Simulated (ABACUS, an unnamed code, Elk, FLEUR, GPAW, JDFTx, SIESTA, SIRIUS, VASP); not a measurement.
One calculation of AlN, 9 ways

```
Al N
1.0
     0.00000    2.18399    2.18399
     2.18399    0.00000    2.18399
     2.18399    2.18399    0.00000
Al N
1 1
Direct
  0.00000 0.00000 0.00000
  0.25000 0.25000 0.25000
```

Measurements of this composition are mostly on another form, of space group No. 186.

Alike in all runs: task equation of state; functional PBEsol; k mesh 10 × 10 × 10; occupations fermi-dirac, width 0.05 eV; no spin polarisation; no spin-orbit coupling.

```tsv
program and potentials	plane-wave cutoff (eV)	notes	equilibrium volume (Å³/atom)	bulk modulus (GPa)
ABACUS, PseudoDojo NC SR 0.4.1 PBEsol standard, plane waves	1143	-	10.48	200.8
SIESTA, files PseudoDojo sr-pbesol-0.4.1-standard, DZP (energy shift 0.003 Ry)	-	atomic basis	10.57	199.9
Elk, all-electron APW+lo, large basis	-	-	10.48	200.2
JDFTx, PseudoDojo-SR-PBEsol-0.4.1-standard with smoothed tails	1143	-	10.48	200.8
FLEUR, all-electron, FLAPW	-	-	10.48	200.2
unnamed code, all-electron LAPW, scalar-relativistic	-	-	10.48	200.3
VASP, PBE PAW files Al, N, 520 eV	520	potentials made for PBE	10.49	201.6
GPAW, PAW data sets generated for this functional	800	-	?	?
SIRIUS, PseudoDojo 0.4.1 PBEsol standard (scalar relativistic)	1152	-	10.48	200.8
```

Estimate from the other rows what the run with GPAW, PAW data sets generated for this functional gave.

Equilibrium volume 10.56 Å³/atom; bulk modulus 200.3 GPa. The other rows, which needn't bracket it: equilibrium volume 10.48 to 10.57; bulk modulus 199.9 to 201.6.

Time and hardware: PBEsol single point in Elk, 26 min on 4 threads. The hosts were shared.
